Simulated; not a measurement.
# HCN on several surfaces: where does it stick?

Plane-wave DFT, PBE+D3(BJ), scalar-relativistic PAW potentials, cutoff 420 eV, no spin-orbit coupling; no spin polarisation. One HCN on the relaxed slab of each surface, relaxed from 2 to 3 starts; the lowest end is kept. E_ads counts from the clean slab and the free molecule, negative is bound, no zero-point or thermal terms.

| surface | area per molecule (Å²) | slab thickness (Å) |
| --- | --- | --- |
| WC (P-6m2)(101), top plane C | 44 | 6.0 |
| ZnO (P6_3mc)(100), top plane ZnO | 34 | 6.6 |
| ZrO₂ (Fm-3m)(110), top plane ZrO2 | 37 | 5.4 |
| Ta (Im-3m)(110), top plane Ta | 31 | 4.6 |

**Question.** Order the surfaces by binding, and say what becomes of the molecule.

**Answer.**
```csv
surface,E_ads (eV),ends as,lowest atom over the slab (Å)
"Ta (Im-3m)(110), top plane Ta",-4.65,one piece,1.21
"WC (P-6m2)(101), top plane C",-2.87,one piece,1.03
"ZrO₂ (Fm-3m)(110), top plane ZrO2",-0.78,one piece,1.56
"ZnO (P6_3mc)(100), top plane ZnO",-0.51,one piece,2.28
```

**Question.** What does that mean for selective growth or etching at 400 K?

**Answer.** Where it stays in one piece the residence time is τ = 10⁻¹³ s × exp(−E_ads/k_BT): Ta (Im-3m)(110), top plane Ta 10^46 s, WC (P-6m2)(101), top plane C 10^23 s, ZrO₂ (Fm-3m)(110), top plane ZrO2 10^-3 s, ZnO (P6_3mc)(100), top plane ZnO 10^-7 s. Times of over a second mean that it doesn't desorb within a process step: it stays, reacts or is displaced. The spread of 4.14 eV between the strongest and the weakest surface is 120 k_BT, which favours Ta (Im-3m)(110), top plane Ta. Selectivity in a process also hangs on barriers, coverage, defects and the groups that really cover the surface; few starts were tried, so lower ends can exist.

Spin-orbit coupling, left out, matters for the members with heavy elements. Slabs are thin, meshes coarse (errors of a tenth or two of an eV), and their faces ideal or simply closed, not reconstructed as in a reactor.

Cost: about 350 core-minutes for the runs cited, on Intel Xeon Platinum 8375C (Ice Lake), AMD EPYC 7R43 (Zen 3), Arm Neoverse V2 (shared hosts).